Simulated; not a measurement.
**BiPd (P6_3/mmc): electronic heat capacity and spin susceptibility from the density of states**

Level of theory: DFT PBEsol, scalar-relativistic, plane waves, PAW.

Plane waves to 420 eV, a k mesh through Γ of 12×12×8 on the computed 4-atom cell and Gaussian smearing (0.10 eV); no spin polarisation.

Relaxed cell: P6_3/mmc, a = 4.255 Å, b = 4.255 Å, c = 5.643 Å, α = 90.00°, β = 90.00°, γ = 120.00°, 4 atoms in the primitive cell. Whether it is the stable form of this composition wasn't checked.

The density of states at the Fermi level is 2.039 states/eV in the cell of 4 atoms (2 formula units; both spins, tetrahedra on a 18×18×12 mesh).

Q: What Sommerfeld coefficient and Pauli susceptibility does this give?

A: Per formula unit N(E_F) = 1.019 states/eV. γ = (π²/3) k_B² N(E_F) N_A = 2.357 mJ/(mol K²) per state/eV, so γ = 2.4 mJ/(mol K²), a mole of formula units. χ_P = μ_B² N(E_F) N_A = 3.23×10⁻⁵ emu/mol per state/eV gives 3.3×10⁻⁵ emu/mol. This is the bare band result: a measured γ of the same phase is as a rule larger by a factor 1 + λ from phonons and spin fluctuations, the spin part of χ is larger by the Stoner factor, and a measured χ also holds orbital and core terms. N(E_F) at one energy is sensitive to the mesh where the density of states has sharp peaks.

Spin-orbit coupling is left out, which matters for the bands of heavy elements.

A run of the PBEsol single point behind this (4 atoms in its input) took 75 s (wall time) on one thread of Arm Neoverse V2, with a peak memory of 0.76 GiB. Command: `dft run input.yaml --threads 1 --pin off --max-ram 2560MiB --backend cpu --events-out ev --progress --plain --runs-dir out`. The host was shared, and the program was a development build.
